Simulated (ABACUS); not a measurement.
CaH2O2 (Portlandite) under changes of volume

One of the cells (10.957 Å³/atom); the others are scaled copies at fixed shape and fractional positions:

```
CELL_PARAMETERS angstrom
3.58900 0.00000 0.00000
-1.79450 3.10817 0.00000
0.00000 0.00000 4.91100
ATOMIC_POSITIONS crystal
Ca 0.00000 0.00000 0.00000
O 0.66667 0.33333 0.23410
O 0.33333 0.66667 0.76590
H 0.66667 0.33333 0.42850
H 0.33333 0.66667 0.57150
```

```yaml
Program: ABACUS 3.10.1
Functional: PBEsol
Potentials_or_basis: PseudoDojo NC SR 0.4.1 PBEsol standard
Cutoff: 1143 eV
Density_cutoff: 4572 eV
Basis: plane waves
k_mesh: 9 × 9 × 6
Occupations: fermi-dirac, width 0.05 eV
Spin: no spin polarisation
```

```tsv
volume (Å³/atom)	energy over the lowest point (meV/atom)	pressure (GPa)	gap on the mesh (eV)	largest force (eV/Å)
10.299	10.89	5.9	4.34	1.917
10.518	4.38	3.6	4.26	1.528
10.738	0.84	1.5	4.18	1.159
10.957	0.00	-0.3	4.10	0.911
11.176	1.60	-2.0	4.03	0.689
11.395	?	?	?	?
11.614	11.20	-5.0	3.89	0.274
```

**Question.** What does the run at 11.395 Å³/atom give?

**Answer.** Energy over the lowest point 5.40 meV/atom; pressure -3.6 GPa; gap on the mesh 3.96 eV; largest force 0.477 eV/Å.

Worked out: A Birch-Murnaghan fit of order 3 (a polynomial in V^(-2/3)) to the other rows has its minimum at 10.92 Å³/atom with B0 = V·E''(V) = 90 GPa and B' = 4.0 at fixed shape and positions, which overstates the stiffness. It gives 5.40 meV/atom at 11.395 Å³/atom, against the run's 5.40, and -dE/dV = -3.5 GPa, against -3.6. 

Energies are extrapolated to zero smearing.

Caveats: an odd mesh through Γ misses points on the zone boundary, where band edges often lie; forces of over 1 eV/Å show positions far from the minimum, so gaps and moduli don't describe the material at rest (some runs).

Timing: 7 timed runs behind this (PBEsol equation of state; inputs of 5 atoms) took 28 to 38 s of wall time each (median 34 s), on 4 MPI ranks of Intel Xeon Platinum 8259CL (Skylake/Cascade Lake). Launch command: `OMP_NUM_THREADS=1 mpirun -np 4 abacus > log`. The hosts were shared with other jobs, which can slow a run.
